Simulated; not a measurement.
# Te2Au (C2/m): further runs

One crystal, Te2Au, is run at these levels: PBEsol+U; tasks: projected density of states.

All numbers are computed with an electronic-structure code; they aren't measurements. Logs are shortened: lines on timing, memory, paths and dates and some standing lists are left out, and cuts for length are marked.

## Step 1: The structure

It takes space group C2/m (No. 12, monoclinic). The conventional cell has a = 7.195 Å, b = 4.415 Å, c = 5.070 Å, α = 90.00°, β = 90.04°, γ = 90.00°. Au (site symmetry 2/m) is surrounded by 6 Te at 2.67 to 2.98 Å. Te (site symmetry m) has 3 Au at 2.67 to 2.98 Å as nearest neighbours.

## Step 2: Projected density of states, PBEsol+U

The input, input.yaml:

```yaml
crystal:
  lattice:
    - [3.59735, -2.2073, 0.0]
    - [3.59735, 2.2073, 0.0]
    - [-0.0033627501, 0.0, 5.0702988849]
  atoms:
    - { symbol: Au, position: [0.0, 0.0, 0.0] }
    - { symbol: Te, position: [0.31065, 0.31065, 0.71167] }
    - { symbol: Te, position: [0.68935, 0.68935, 0.28833] }
hamiltonian:
  xc: pbesol
  pseudopotentials: { kind: paw }
  hubbard: { sites: [{ species: Au, l: d, u_eff: 5.0 }] }
kpoints:
  mp_grid: { grid: [7, 7, 5] }
scf:
  occupations: { method: fermi_dirac, width: 0.05 }
  n_extra_bands: 7
output:
  forces: true
  stress: true
  eigenvalues: true
  dos: { projected: true, de: 0.05, nscf_kmesh: { grid: [11, 11, 8] } }
```

Potentials or basis: built-in PAW.

The run is started by

```bash
$ dft run input.yaml --threads 2 --pin off --max-ram 5632MiB --backend cpu --events-out ev --progress --plain --runs-dir out
```

What it wrote:

```text
Warning: RAYON_NUM_THREADS=2 ignored (pool sized by the plan → 2); use --threads N
Au: projections on atomic orbitals take those of the free atom [Kr 4d10 4f14] 5s2 5p6 5d10 6s1, of charge +0.00 (hamiltonian.pseudopotentials.projection_atoms); the dataset's partial waves leave at most 9.9e-5 of an orbital's norm unspanned inside its sphere
Te: projections on atomic orbitals take those of the free atom [Kr] 4d10 5s2 5p4, of charge +0.00 (hamiltonian.pseudopotentials.projection_atoms); the dataset's partial waves leave at most 7.8e-6 of an orbital's norm unspanned inside its sphere
scf.n_extra_bands = 7 over 26 filled bands (N_el = 51.0): the run solves 33 bands
Engine: dft, aarch64-unknown-linux-gnu
Pseudopotentials: kind: paw
Pseudopotential: Au, paw, valence charge 19, recommended cutoff 420 eV (normal), Au.paw
Pseudopotential: Te, paw, valence charge 16, recommended cutoff 420 eV (normal), Te.paw
Functional definition: PBEsol
  exchange = pbesol_x
  correlation = pbesol_c
Crystal: 3 atoms, lattice volume = 80.521 Å³
Basis set: ecut = 420 eV, 1559 PW (Γ), exchange–correlation on 60×60×72 points (8 copies of the dense FFT grid, shifted against one another)
Bands: 33, of which v1, the nominal top of the filled ones, is band 26 counted from 1 (25 counted from 0)
Symmetry: 4 space group operations
Space group: C2/m (ITA 12), of the structure as read, at distance tolerance 4.3e-5 Å
k-points: 72 of 245
Non-local potential: Au, projectors of the file, l = 0: 3, l = 1: 2, l = 2: 2, l = 3: 1
Non-local potential: Te, projectors of the file, l = 0: 2, l = 1: 2, l = 2: 2, l = 3: 2
PAW form: soft (Blöchl's): semilocal exchange-correlation on the pseudo side does not see the compensation charge
PAW frozen core: Au, regenerated for the run's functional, and the local potential with it (the file was generated under x = pbe(κ = 0.804, μ = 0.2195149727645171), c = pbe(β = 0.06672455060314922))
PAW frozen core: Te, regenerated for the run's functional, and the local potential with it (the file was generated under x = pbe(κ = 0.804, μ = 0.2195149727645171), c = pbe(β = 0.06672455060314922))
PAW one-centre angular grid: Au, 590 points (default); XC on 64 Gauss nodes
PAW one-centre angular grid: Te, 590 points (default); XC on 64 Gauss nodes
Initial density: superposition of atomic densities (chi_scale 0.1, normalization cell, long waves of neutral atoms under a Hubbard term (reshape's long-wave potential 0.01 eV rms, cloud 2.74 Å wide))
Initial wavefunctions: pseudopotential atomic-orbital guess
Functional: x = pbesol(κ = 0.804, μ = 0.12345679012345678), c = pbesol(β = 0.046)
SCF iter   1: F=—  HF=-26811.418470 eV  |F-HF|=—  |Δ(HF+E_count)|=         —  Δρ=7.71e-2  dr2=8.58e0  ethr=3.10e-3  ⟨swp⟩=7.0  Hψ=10576  notcnv=0  defer=14
preconditioner: auto → Kerker (q_TF=auto, 2.528 Å⁻¹)  [metal: Δε(μ)=0.036 eV  Ē_g=10.370 eV  σ=0.050 eV  W_gap=0.17  n_scr=22 (ndim 8)  ℏωp=19.8 eV  f_vac=0.004  D(μ)=1.66/eV (n_scr^D=8)]
SCF iter   2: F=—  HF=-26809.728829 eV  |F-HF|=—  |Δ(HF+E_count)|=    1.69e0  Δρ=2.04e-2  dr2=7.11e-1  ethr=3.10e-3  ⟨swp⟩=3.0  Hψ=5490  notcnv=0  defer=122
SCF iter   3: F=—  HF=-26809.584170 eV  |F-HF|=—  |Δ(HF+E_count)|=   1.45e-1  Δρ=8.68e-3  dr2=9.61e-2  ethr=1.39e-3  ⟨swp⟩=2.3  Hψ=3383  notcnv=0  defer=121
SCF iter   4: F=—  HF=-26809.572036 eV  |F-HF|=—  |Δ(HF+E_count)|=   1.21e-2  Δρ=2.27e-3  dr2=5.41e-3  ethr=1.88e-4  ⟨swp⟩=3.0  Hψ=4815  notcnv=0  defer=121
SCF iter   5: F=—  HF=-26809.570908 eV  |F-HF|=—  |Δ(HF+E_count)|=   1.13e-3  Δρ=8.23e-4  dr2=1.17e-3  ethr=1.06e-5  ⟨swp⟩=2.0  Hψ=3585  notcnv=0  defer=119
SCF iter   6: F=—  HF=-26809.570678 eV  |F-HF|=—  |Δ(HF+E_count)|=   2.30e-4  Δρ=2.00e-4  dr2=9.38e-5  ethr=2.30e-6  ⟨swp⟩=2.0  Hψ=2858  notcnv=0  defer=119
SCF iter   7: F=—  HF=-26809.570660 eV  |F-HF|=—  |Δ(HF+E_count)|=   1.78e-5  Δρ=6.05e-5  dr2=5.42e-6  ethr=1.84e-7  ⟨swp⟩=2.2  Hψ=3269  notcnv=0  defer=119
SCF iter   8: F=—  HF=-26809.570660 eV  |F-HF|=—  |Δ(HF+E_count)|=   4.70e-7  Δρ=2.13e-5  dr2=7.21e-7  ethr=1.06e-8  ⟨swp⟩=2.1  Hψ=3660  notcnv=0  defer=119
SCF iter   9: F=—  HF=-26809.570660 eV  |F-HF|=—  |Δ(HF+E_count)|=   4.58e-8  Δρ=1.01e-5  dr2=1.47e-7  ethr=1.96e-10  ⟨swp⟩=12.0  Hψ=11942  notcnv=0
SCF iter  10: F=-26809.570660 eV  HF=-26809.570660 eV  |F-HF|=2.80e-10  |Δ(HF+E_count)|=   1.17e-9  Δρ=2.71e-6  dr2=7.65e-9  ethr=1.96e-10  ⟨swp⟩=4.3  Hψ=7243  notcnv=0
SCF 1 converged in 10 iterations: F = -26809.570660 eV  dr2 = 7.65e-9
NSCF: frozen V_eff on 270 k-points
SCF converged after 10 iterations
Free energy (F): -26809.570660 eV
Harris-Foulkes:  -26809.570660 eV  (|F-HF|=2.80e-10)
Internal energy: -26809.559418 eV  (E = F + TS)
E sigma→0 (E₀):  -26809.565039 eV
Entropy (-TS):   -0.011241 eV (-3.747 meV/atom)
Fermi energy:    11.751437 eV
--- Per-component energies (eV) ---
  E_band       = -829.673523
  E_kinetic    = 967.540217
  E_local      = -4737.945323  (includes V_loc(G=0)·N_el)
  E_nonlocal   = -538.612112
  E_hartree    = 2555.042803
  E_xc         = -473.417481
  E_vxc        = -483.031341  (∫ρ·V_xc dr)
  E_hubbard    = 0.626282  (on-site DFT+U / exact-exchange correction)
  E_vhub       = -23.088320  (the Hubbard potential's part of the band-sum identity)
  E_paw        = -18735.382553  (= ΣΔE_a)
  E_vpaw       = -1124.625377  (= ΣTr[D̂ρ^β])
  E_aug_tail   = 0.001057  (compensation charges beyond the density's cutoff)
  E_ewald      = -5848.471418
  E_core_change = 1.059109  (= ΣΔE_core)
  E_smearing   = -0.011241  (= −TS)
  E_closure    = -0.000000  (closes the sum)
  Σ components = -26809.570660   (vs F -26809.570660, Δ=0.00e0)
--- Forces (eV/Å), atoms counted from 1 ---
  atom   1  Au     0.00000000     0.00000000     0.00000000
  atom   2  Te     0.08120459     0.00000000    -0.34468687
  atom   3  Te    -0.08120459    -0.00000000     0.34468687
  max |Σ_I F_I| component: 0.00e0 eV/Å
--- Stress (GPa, compression-positive) ---
        1.074474      -0.000000      -1.294249
       -0.000000      -3.396427      -0.000000
       -1.294250      -0.000000      -1.523488
  P = ⅓ Tr σ = -1.2818 GPa (-12.818 kbar)
--- Band table (eV; the first three rows and the last of 72) ---
  k-point 0: bands = ["-93.3676", "-44.9161", "-44.7457", "-44.7244", "-25.5137", "-25.5002", "-25.4850", "-25.4687", "-25.4657", "-25.4530", "-25.4512", "-25.4485", "-25.4428", "-25.4319", "-1.5303", "1.7789", "4.5394", "4.7881", "4.8558", "5.5743", "5.5772", "7.5805", "10.4999", "10.9047", "11.6691", "11.8496", "12.6490", "14.5793", "14.8397", "16.6632", "18.9039", "20.4053", "20.7493"]
  k-point 1: bands = ["-93.3676", "-44.9161", "-44.7457", "-44.7244", "-25.5122", "-25.5000", "-25.4851", "-25.4709", "-25.4647", "-25.4545", "-25.4514", "-25.4477", "-25.4415", "-25.4327", "-1.3378", "1.2066", "4.7635", "4.8208", "4.9818", "5.5579", "5.5896", "7.9248", "10.2312", "10.7088", "11.7001", "12.2049", "12.2780", "14.5068", "15.7455", "16.5168", "18.2101", "19.5164", "19.6944"]
  k-point 2: bands = ["-93.3676", "-44.9161", "-44.7457", "-44.7245", "-25.5093", "-25.4998", "-25.4852", "-25.4748", "-25.4624", "-25.4570", "-25.4516", "-25.4466", "-25.4396", "-25.4343", "-0.8016", "0.2222", "4.8116", "4.8757", "5.2645", "5.5318", "5.6378", "8.9255", "9.9120", "10.3527", "10.5306", "12.6955", "12.7090", "15.4645", "16.3562", "16.4201", "17.1437", "18.4641", "18.5588"]
  k-point 71: bands = ["-93.3676", "-44.9167", "-44.7461", "-44.7246", "-25.5081", "-25.4983", "-25.4862", "-25.4750", "-25.4595", "-25.4540", "-25.4490", "-25.4479", "-25.4403", "-25.4356", "-0.1828", "0.8298", "4.9182", "5.1431", "5.6287", "5.6724", "5.7675", "6.8085", "7.3385", "8.3516", "9.3904", "11.5373", "12.9161", "16.0044", "17.0454", "19.4460", "19.5722", "20.0686", "21.0878"]
Occupation matrices written to <dir>
```

Run time: 19 s. Hardware: 2 threads of Arm Neoverse V2, shared host; peak memory 0.79 GiB.

Results:

```yaml
Free_energy: -26809.5707 eV
Pressure: -1.3 GPa
Largest_force: 0.354 eV/Å
Band_gap_on_the_k_mesh: none (metal or under the smearing width)
Density_of_states_at_the_Fermi_level: 1.37 states/eV per cell
```

Forces on the atoms (eV/Å):
```
Au   0.000  0.000  0.000
Te   0.081  0.000 -0.345
Te  -0.081  0.000  0.345
```

States per cell in windows of 1 eV (zero at the Fermi level; states under -8 eV left out):
| from (eV) | total | Te 5p | Au 5d | Au 6s | Te 5s |
| --- | --- | --- | --- | --- | --- |
| -8.0 | 0.37 | 0.10 | 0.26 | 0.01 | 0.00 |
| -7.0 | 8.04 | 0.94 | 6.91 | 0.06 | 0.10 |
| -6.0 | 1.97 | 0.32 | 1.42 | 0.11 | 0.11 |
| -5.0 | 1.76 | 0.96 | 0.34 | 0.33 | 0.11 |
| -4.0 | 1.47 | 1.14 | 0.16 | 0.08 | 0.06 |
| -3.0 | 2.10 | 1.78 | 0.16 | 0.05 | 0.07 |
| -2.0 | 1.91 | 1.62 | 0.12 | 0.05 | 0.06 |
| -1.0 | 1.27 | 1.05 | 0.09 | 0.04 | 0.04 |
| 0.0 | 1.82 | 1.54 | 0.12 | 0.04 | 0.04 |
| 1.0 | 1.25 | 1.09 | 0.08 | 0.02 | 0.01 |
| 2.0 | 0.39 | 0.16 | 0.01 | 0.15 | 0.01 |
| 3.0 | 1.44 | 0.52 | 0.02 | 0.49 | 0.04 |
| 4.0 | 1.56 | 0.21 | 0.01 | 0.16 | 0.01 |
| 5.0 | 1.37 | 0.05 | 0.00 | 0.03 | 0.00 |
| 6.0 | 2.13 | 0.06 | 0.00 | 0.04 | 0.00 |
| 7.0 | 2.40 | 0.07 | 0.00 | 0.04 | 0.00 |

Eigenvalues of the final occupation matrices:
```
  site  spin  trace               eigenvalues
site 1     1   4.87  0.93 0.96 0.99 0.99 0.99
```

Caveat: U without spin polarisation on a metal has little footing; the PAW data sets come from PBE, with cores solved anew for the run's functional, which leaves a small shift of forces and pressure; the U is typed as a test and isn't derived for this compound; the density of states is complete only up to the lowest level of the last band computed. Spin-orbit coupling is left out, which matters for the levels of Au, Te.

## Step 3: Projected density of states, PBEsol+U

Edit input.yaml of step 2 so:

```diff
@@ -12,3 +12,3 @@
   pseudopotentials: { kind: paw }
-  hubbard: { sites: [{ species: Au, l: d, u_eff: 5.0 }] }
+  hubbard: { sites: [{ species: Au, l: d, u_eff: 6.0 }] }
 kpoints:
```

Potentials or basis: built-in PAW.

The run is started by

```bash
$ dft run input.yaml --threads 2 --pin off --max-ram 5632MiB --backend cpu --events-out ev --progress --plain --runs-dir out
```

Wall time 19 s (2 threads of Arm Neoverse V2, shared host); peak memory 0.79 GiB.

The run converged. Its results:

```
Free energy                          : -26809.4500 eV
Pressure                             : -1.0 GPa
Largest force                        : 0.408 eV/Å
Band gap on the k mesh               : none (metal or under the smearing width)
Density of states at the Fermi level : 1.36 states/eV per cell
```

Forces on the atoms (eV/Å):
```
Au   0.000  0.000  0.000
Te   0.081  0.000 -0.400
Te  -0.081  0.000  0.400
```

Stress tensor (GPa, compression positive):
```
 1.47  0.00 -1.38
 0.00 -3.16  0.00
-1.38  0.00 -1.40
```

Levels at points of the mesh, in eV from the Fermi level:
| k point | band 23 | band 24 | band 25 | band 26 | band 27 | band 28 |
| --- | --- | --- | --- | --- | --- | --- |
| (0.00, 0.00, 0.00) | -1.28 | -0.82 | -0.10 | 0.12 | 0.92 | 2.86 |

States per cell in windows of 1 eV (zero at the Fermi level; states under -8 eV left out):
| from (eV) | total | Te 5p | Au 5d | Au 6s | Te 5s |
| --- | --- | --- | --- | --- | --- |
| -8.0 | 3.51 | 0.53 | 2.91 | 0.03 | 0.03 |
| -7.0 | 6.42 | 0.46 | 5.71 | 0.04 | 0.19 |
| -6.0 | 0.79 | 0.40 | 0.18 | 0.17 | 0.04 |
| -5.0 | 1.59 | 0.97 | 0.22 | 0.29 | 0.10 |
| -4.0 | 1.51 | 1.23 | 0.13 | 0.07 | 0.06 |
| -3.0 | 2.13 | 1.83 | 0.14 | 0.05 | 0.07 |
| -2.0 | 1.81 | 1.55 | 0.10 | 0.06 | 0.06 |
| -1.0 | 1.28 | 1.06 | 0.08 | 0.04 | 0.04 |
| 0.0 | 1.88 | 1.60 | 0.11 | 0.04 | 0.04 |
| 1.0 | 1.07 | 0.94 | 0.06 | 0.02 | 0.01 |
| 2.0 | 0.44 | 0.17 | 0.01 | 0.18 | 0.01 |
| 3.0 | 1.44 | 0.51 | 0.01 | 0.49 | 0.04 |
| 4.0 | 1.60 | 0.18 | 0.01 | 0.14 | 0.01 |
| 5.0 | 1.37 | 0.04 | 0.00 | 0.03 | 0.00 |
| 6.0 | 2.20 | 0.06 | 0.00 | 0.04 | 0.00 |
| 7.0 | 2.38 | 0.07 | 0.00 | 0.04 | 0.00 |

Eigenvalues of the final occupation matrices:
```csv
site,spin,trace,eigenvalues
site 1,1,4.88,0.93 0.97 0.99 0.99 0.99
```

Caveat: U without spin polarisation on a metal has little footing; the PAW data sets come from PBE, with cores solved anew for the run's functional, which leaves a small shift of forces and pressure; the U is typed as a test and isn't derived for this compound; the density of states is complete only up to the lowest level of the last band computed. Spin-orbit coupling is left out, which matters for the levels of Au, Te.

(Continued in part 2 of 2.)
